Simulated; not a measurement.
# Li2O (Fm-3m): a series of runs, part 2 of 2

Earlier steps stand in the parts before.

## 3. Phonons, PBE

Contents of input.yaml:

```yaml
crystal:
  lattice:
    - [0.0, 2.3268543819, 2.3268543819]
    - [2.3268543819, 0.0, 2.3268543819]
    - [2.3268543819, 2.3268543819, 0.0]
  atoms:
    - { symbol: O, position: [0.0, 0.0, 0.0] }
    - { symbol: Li, position: [0.25, 0.25, 0.25] }
    - { symbol: Li, position: [0.75, 0.75, 0.75] }
kpoints:
  mp_grid: { grid: [10, 10, 10] }
scf:
  occupations: { method: fermi_dirac, width: 0.05 }
hamiltonian:
  xc: pbe
  pseudopotentials: { kind: all_electron, lapw: { basis_error: 0.002 } }
output: {}
phonons:
  method: fd
  supercell: [1, 1, 1]
```

Potentials or basis: all-electron LAPW, scalar-relativistic.

Run with:

```console
> dft run input.yaml --threads 2 --pin off --max-ram 6144MiB --backend cpu --events-out ev --progress --plain --runs-dir out
```

What it wrote:

```text
Warning: RAYON_NUM_THREADS=2 ignored (pool sized by the plan → 2); use --threads N
LAPW: plane waves up to 8.389 Å⁻¹, error target 2.0e-3 eV per atom; small_component_spin mean_spin; Li in spheres of 0.875 Å, 3 of its electrons in bands, Dirac shells []; O in spheres of 1.079 Å, 6 of its electrons in bands, Dirac shells [] (how accurate: hamiltonian.pseudopotentials.lapw.basis_error, Limitations)
Engine: dft, x86_64-unknown-linux-gnu
Pseudopotentials: kind: all_electron
Pseudopotential: O, LAPW, valence charge 6, lapw/all_electron/scalar/gaussian/O, Koelling and Harmon's equation, gaussian nucleus
Pseudopotential: Li, LAPW, valence charge 3, lapw/all_electron/scalar/gaussian/Li, Koelling and Harmon's equation, gaussian nucleus
Functional definition: PBE
  parameter kappa = 0.804
  parameter beta = 0.06672455060314922
  exchange = pbe_x(kappa = kappa, mu = beta*pi^2/3)
  correlation = pbe_c(beta = beta)
Crystal: 3 atoms, lattice volume = 25.196 Å³
Basis set: ecut = 268.1069781896755 eV, 259 PW (Γ), exchange–correlation at level 2
Bands: 10, of which v1, the nominal top of the filled ones, is band 6 counted from 1 (5 counted from 0)
Symmetry: 48 space group operations
k-points: 47 of 1000
Non-local potential: O, projectors of the file, none
Non-local potential: Li, projectors of the file, none
Initial density: superposition of atomic densities (chi_scale 0.1, normalization cell, long waves kept (reshape's long-wave potential 0.00 eV rms))
Initial wavefunctions: plane waves of lowest kinetic energy (no species holds an atomic orbital)
Functional: x = pbe(κ = 0.804, μ = 0.2195149727645171), c = pbe(β = 0.06672455060314922)
[... 47 lines left out ...]
  E_electrostatic = -4576.122959  (all electrons and nuclei)
  E_smearing   = -0.000000  (= −TS)
  E_closure    = 0.000000  (closes the sum)
  E_atoms      = -2446.472762  (free atoms, spherical and without spin; not in F)
  Σ components = -2460.802269   (vs F -2460.802269, Δ=0.00e0)
  Basis errors (estimates in eV, not in F): energy 7.8e-4 per atom: plane waves 7.0e-4 (4.0e-4 summed), levels above the bands 7.1e-101, relativity 1.6e-7, radial functions 8.3e-5, core shells 1.1e-6; eigenvalues (radial functions only) 3.6e-5; not estimated: angular momenta, meshes, grids; target (lapw.basis_error) 2.0e-3; muffin-tin radii Li 0.875 Å, O 1.079 Å
--- Forces (eV/Å), atoms counted from 1 ---
  atom   1  O      0.00000000    -0.00000000     0.00000000
  atom   2  Li    -0.00000000    -0.00000000     0.00000000
  atom   3  Li    -0.00000000     0.00000000     0.00000000
  max |Σ_I F_I| component: 3.24e-17 eV/Å
--- Band table (eV; the first three rows and the last of 47) ---
  k-point 0: bands = ["-40.3738", "-40.0664", "-12.7815", "2.6206", "2.6206", "2.6206", "7.7212", "14.4250", "14.4250", "14.4250"]
  k-point 1: bands = ["-40.3651", "-40.0729", "-12.7626", "2.2853", "2.5747", "2.5747", "7.9988", "14.4338", "14.5673", "14.5673"]
  k-point 2: bands = ["-40.3402", "-40.0918", "-12.7115", "1.5174", "2.4595", "2.4595", "8.6955", "14.3352", "14.8321", "14.8321"]
  k-point 46: bands = ["-40.2194", "-40.1884", "-12.5088", "0.8887", "1.1234", "1.1965", "9.4054", "13.2550", "16.3003", "16.6386"]
--- Phonons: 2 displaced members + reference (amplitude 0.01 Å, Σ member SCF iterations 11) ---
  symmetry images taken by strict's conditions (phonons.symmetry_images: auto; settled by no image being taken that strict refuses)
  ASR residual: 6.554e-4 → 0.000e0 eV/Å²; symmetrization residual: 1.343e-4 eV/Å²
  largest component of a force at the reference: 2.8e-17 eV/Å
  ASR residual per site (eV/Å²): 4.13e-4 6.55e-4 6.55e-4
  Γ frequencies (cm⁻¹): 0.00 0.00 0.00 407.92 407.92 407.92 509.34 509.34 509.34
  density of states and harmonic sums: on the 23×23×23 q-mesh, interpolated from the force constants of a 1×1×1 supercell (no non-analytic term)
  largest difference from the sums on the solved wave vectors: F 3.18e-1 eV, S 5.77e-4 and C_V 2.58e-4 eV/K
  zero-point energy: 0.203195 eV/cell   skipped modes (ω ≤ 0): 3   left out of the sums: 2.74e-5 of the cell's modes: C_V's classical limit lies that fraction below 3 k_B per atom; for a crystal, a wire or a layer, F and S can be off by more, and a phonons.interpolated_qmesh denser along its periods is the remedy for the sampling
```

phdos.tsv:

```text
# omega_inv_cm	omega_thz	g_bin_mean(omega)[modes/inv_cm]
# format = dft-phdos/2
# interpolated_qmesh = 23 23 23
# force_constants_supercell = 1 1 1
# lo_to_splitting: not included (the non-analytic LO-TO correction is not applied to the interpolated dynamical matrix; polar crystals: no LO-TO splitting at GAMMA, and LO and other optical branches, acoustic branches and sound speeds, and with them the density of states and the thermodynamics, can be off between the wave vectors that the force constants were sampled on, most near GAMMA; a larger extent of the force constants narrows that region and is not shown to mend the acoustic slopes)
# g_bin_mean(omega): the modes in a bin one row spacing wide, centred on omega, divided by that spacing. A flat band (one whose frequency is the same at every q-point) is counted whole in the row whose bin holds it (on the edge of two bins, in the lower row). The modes of the run's own cell are the sum of g_bin_mean times the row spacing in inv_cm (a plain sum, not the trapezoid rule); for a one-atom cell on a GAMMA-only q-mesh every row is zero, so that sum is 0, not 3
0.000000	0.000000	3.817147e-9
1.018674	0.030539	9.924582e-8
2.037348	0.061078	3.740804e-7
3.056022	0.091617	8.321380e-7
4.074696	0.122156	1.473419e-6
5.093370	0.152695	2.297923e-6
[... 493 lines left out ...]
508.318344	15.239001	2.532095e-3
509.337018	15.269540	2.036710e-4
```

Wall time 7.3 s (2 threads of Intel Xeon 6975P-C (Granite Rapids), shared host); peak memory 0.4 GiB.

Results:

- Free energy: -2460.8023 eV
- Band gap on the k mesh: 4.94 eV, indirect (least direct gap 5.10 eV)
- Highest phonon frequency at Γ, LO-TO splitting left out: 509 cm⁻¹

Phonon frequencies in cm⁻¹ (negative: imaginary):
| q point | frequencies |
| --- | --- |
| (0.000, 0.000, 0.000) | 0 0 0 408 408 408 509 509 509 |

## 4. Single point, LDA, 7.89 Å³/atom (volume scaled by 0.94)

Contents of input.yaml:

```yaml
crystal:
  lattice:
    - [0.0, 2.2793542295, 2.2793542295]
    - [2.2793542295, 0.0, 2.2793542295]
    - [2.2793542295, 2.2793542295, 0.0]
  atoms:
    - { symbol: O, position: [0.0, 0.0, 0.0] }
    - { symbol: Li, position: [0.25, 0.25, 0.25] }
    - { symbol: Li, position: [0.75, 0.75, 0.75] }
kpoints:
  mp_grid: { grid: [10, 10, 10] }
scf:
  occupations: { method: fermi_dirac, width: 0.05 }
hamiltonian:
  xc: lda
  pseudopotentials: { kind: all_electron, lapw: { basis_error: 0.002 } }
output:
  forces: true
  stress: true
  eigenvalues: true
```

Run with:

```console
> dft run input.yaml --threads 2 --pin off --max-ram 6144MiB --backend cpu --events-out ev --progress --plain --runs-dir out
```

Wall time 1.3 s (2 threads of Intel Xeon 6975P-C (Granite Rapids), shared host); peak memory 0.29 GiB.

Results (log left out):

* Free energy: -2442.9106 eV
* Pressure: -3.6 GPa
* Band gap on the k mesh: 4.88 eV, indirect (least direct gap 5.54 eV)

## 5. Single point, LDA, 8.06 Å³/atom (volume scaled by 0.96)

input.yaml, as its differences from that of step 4:

```diff
@@ -2,5 +2,5 @@
   lattice:
-    - [0.0, 2.2793542295, 2.2793542295]
-    - [2.2793542295, 0.0, 2.2793542295]
-    - [2.2793542295, 2.2793542295, 0.0]
+    - [0.0, 2.2954065487, 2.2954065487]
+    - [2.2954065487, 0.0, 2.2954065487]
+    - [2.2954065487, 2.2954065487, 0.0]
   atoms:
```

Run with:

```console
> dft run input.yaml --threads 2 --pin off --max-ram 6144MiB --backend cpu --events-out ev --progress --plain --runs-dir out
```

It took 1.3 s on 2 threads of Intel Xeon 6975P-C (Granite Rapids), shared host; peak memory 0.29 GiB.

It converged, with:

```
Free energy            : -2442.8966 eV
Pressure               : -5.2 GPa
Band gap on the k mesh : 4.84 eV, indirect (least direct gap 5.38 eV)
```

## 6. Single point, LDA, 8.23 Å³/atom (volume scaled by 0.98)

input.yaml, as its differences from that of step 5:

```diff
@@ -2,5 +2,5 @@
   lattice:
-    - [0.0, 2.2954065487, 2.2954065487]
-    - [2.2954065487, 0.0, 2.2954065487]
-    - [2.2954065487, 2.2954065487, 0.0]
+    - [0.0, 2.311237439, 2.311237439]
+    - [2.311237439, 0.0, 2.311237439]
+    - [2.311237439, 2.311237439, 0.0]
   atoms:
```

Potentials or basis: all-electron LAPW, scalar-relativistic.

Run with:

```console
> dft run input.yaml --threads 2 --pin off --max-ram 6144MiB --backend cpu --events-out ev --progress --plain --runs-dir out
```

Wall time 1.3 s (2 threads of Intel Xeon 6975P-C (Granite Rapids), shared host); peak memory 0.29 GiB.

Results (log left out):

```
Free energy            : -2442.8779 eV
Pressure               : -6.7 GPa
Band gap on the k mesh : 4.81 eV, indirect (least direct gap 5.23 eV)
```

## 7. Single point, LDA, 8.40 Å³/atom

input.yaml, as its differences from that of step 6:

```diff
@@ -2,5 +2,5 @@
   lattice:
-    - [0.0, 2.311237439, 2.311237439]
-    - [2.311237439, 0.0, 2.311237439]
-    - [2.311237439, 2.311237439, 0.0]
+    - [0.0, 2.3268543819, 2.3268543819]
+    - [2.3268543819, 0.0, 2.3268543819]
+    - [2.3268543819, 2.3268543819, 0.0]
   atoms:
```

Run with:

```console
> dft run input.yaml --threads 2 --pin off --max-ram 6144MiB --backend cpu --events-out ev --progress --plain --runs-dir out
```

Run time: 1.3 s. Hardware: 2 threads of Intel Xeon 6975P-C (Granite Rapids), shared host; peak memory 0.3 GiB.

It converged, with:

| Property | Result |
| --- | --- |
| Free energy | -2442.8549 eV |
| Pressure | -7.9 GPa |
| Band gap on the k mesh | 4.77 eV, indirect (least direct gap 5.08 eV) |

## 8. Single point, LDA, 8.57 Å³/atom (volume scaled by 1.02)

input.yaml, as its differences from that of step 7:

```diff
@@ -2,5 +2,5 @@
   lattice:
-    - [0.0, 2.3268543819, 2.3268543819]
-    - [2.3268543819, 0.0, 2.3268543819]
-    - [2.3268543819, 2.3268543819, 0.0]
+    - [0.0, 2.3422644627, 2.3422644627]
+    - [2.3422644627, 0.0, 2.3422644627]
+    - [2.3422644627, 2.3422644627, 0.0]
   atoms:
```

Run with:

```console
> dft run input.yaml --threads 2 --pin off --max-ram 6144MiB --backend cpu --events-out ev --progress --plain --runs-dir out
```

Run time: 1.3 s. Hardware: 2 threads of Intel Xeon 6975P-C (Granite Rapids), shared host; peak memory 0.29 GiB.

Results (log left out):

```yaml
Free_energy: -2442.8280 eV
Pressure: -9.1 GPa
Band_gap_on_the_k_mesh: 4.73 eV, indirect (least direct gap 4.94 eV)
```

## 9. Single point, LDA, 8.73 Å³/atom (volume scaled by 1.04)

input.yaml, as its differences from that of step 8:

```diff
@@ -2,5 +2,5 @@
   lattice:
-    - [0.0, 2.3422644627, 2.3422644627]
-    - [2.3422644627, 0.0, 2.3422644627]
-    - [2.3422644627, 2.3422644627, 0.0]
+    - [0.0, 2.3574743983, 2.3574743983]
+    - [2.3574743983, 0.0, 2.3574743983]
+    - [2.3574743983, 2.3574743983, 0.0]
   atoms:
```

Potentials or basis: all-electron LAPW, scalar-relativistic.

Run with:

```console
> dft run input.yaml --threads 2 --pin off --max-ram 6144MiB --backend cpu --events-out ev --progress --plain --runs-dir out
```

It took 1.3 s on 2 threads of Intel Xeon 6975P-C (Granite Rapids), shared host; peak memory 0.29 GiB.

Results (log left out):

| Quantity | Value |
| --- | --- |
| Free energy | -2442.7977 eV |
| Pressure | -10.1 GPa |
| Band gap on the k mesh | 4.70 eV, indirect (least direct gap 4.80 eV) |

## 10. Single point, LDA, 8.90 Å³/atom (volume scaled by 1.06)

input.yaml, as its differences from that of step 9:

```diff
@@ -2,5 +2,5 @@
   lattice:
-    - [0.0, 2.3574743983, 2.3574743983]
-    - [2.3574743983, 0.0, 2.3574743983]
-    - [2.3574743983, 2.3574743983, 0.0]
+    - [0.0, 2.3724905637, 2.3724905637]
+    - [2.3724905637, 0.0, 2.3724905637]
+    - [2.3724905637, 2.3724905637, 0.0]
   atoms:
```

Run with:

```console
> dft run input.yaml --threads 2 --pin off --max-ram 6144MiB --backend cpu --events-out ev --progress --plain --runs-dir out
```

Wall time 1.2 s (2 threads of Intel Xeon 6975P-C (Granite Rapids), shared host); peak memory 0.29 GiB.

The run converged. Its results:

| Property | Result |
| --- | --- |
| Free energy | -2442.7643 eV |
| Pressure | -11.1 GPa |
| Band gap on the k mesh | 4.66 eV, indirect (least direct gap 4.67 eV) |

## 11. Equation of state, LDA

This step only gathers the single runs of the series.

What came out:

| Item | Value |
| --- | --- |
| Equilibrium volume | 7.57 Å³/atom (rough: see the caveat) |
| Bulk modulus | 94 GPa (rough) |

Energy against volume, from the lowest point:
```tsv
volume (Å³/atom)	energy (meV/atom)
7.895	0.00
8.063	4.65
8.231	10.90
8.399	18.57
8.567	27.53
8.735	37.63
8.903	48.76
```

Caveat: the minimum lies near or beyond the end of the volumes run.

## 12. Summary

| task | level | potentials or basis | cutoff (eV) | smearing | basis error allowed | gap on the mesh (eV) |
| --- | --- | --- | --- | --- | --- | --- |
| dielectric tensor | PBE | all-electron PAW datasets made for the crystal | 400 | fixed | - | 4.94 |
| phonons | PBE | all-electron LAPW, scalar-relativistic | 268 | fermi-dirac 0.05 eV | 0.002 eV/atom | 4.94 |
| equation of state | LDA | all-electron LAPW, scalar-relativistic | - | fermi-dirac 0.05 eV | 0.002 eV/atom | - |

Alike in all rows: no spin polarisation; cell as given; k mesh 10 × 10 × 10.

Caveats: the minimum lies near or beyond the end of the volumes run (some runs).

Compare energies only between runs with the same functional and basis.
